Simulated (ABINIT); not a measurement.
# TiRu in ABINIT: convergence with cutoff

The system is TiRu.

```
Ru Ti
1.0
     3.06700    0.00000    0.00000
     0.00000    3.06700    0.00000
     0.00000    0.00000    3.06700
Ru Ti
1 1
Direct
  0.98880 0.01720 0.99816
  0.48661 0.48648 0.50105
```

The cell isn't the ideal one: atoms moved at random, drawn with an rms of 0.05 Å.

| Item | Value |
| --- | --- |
| Program | ABINIT 10.8.3 (patched build) |
| Task | single point |
| Functional | LDA |
| Potentials or basis | HGH LDA |
| Cutoff | 408 eV |
| k mesh | 9 × 9 × 9 |
| Occupations | fermi-dirac, width 0.05 eV |
| Spin | no spin polarisation |

These are the settings of the first run; the series varies cutoff, with any setting tied to it.

Hardware: 1 thread of Arm Neoverse V2, on a shared host.

```csv
cutoff,"energy less the tightest run, at zero smearing (meV/atom)",largest force (eV/Å),SCF cycles,CPU time (s),peak memory (GiB)
15 Ha,2763.49,1.269,16,71,0.08
19 Ha,923.62,0.287,19,100,0.09
23 Ha,307.16,0.433,19,140,0.11
26.5 Ha,119.13,0.428,20,190,0.13
32.5 Ha,23.90,0.399,28,320,0.15
38 Ha,4.91,0.409,23,400,0.18
43.5 Ha,0.96,0.405,25,480,0.21
51.5 Ha,0.07,0.406,24,620,0.26
61 Ha,0.00,0.406,25,920,0.32
```

Against the tightest run, the energy stays within 1 meV/atom from 43.5 Ha on; the largest force stays within 0.005 eV/Å from 38 Ha on. The tightest run that finished is the yardstick and may itself not be fully converged.

Caveat, for the tightest run too: HGH potentials are hard and often keep d shells in the core, so these values are rough.
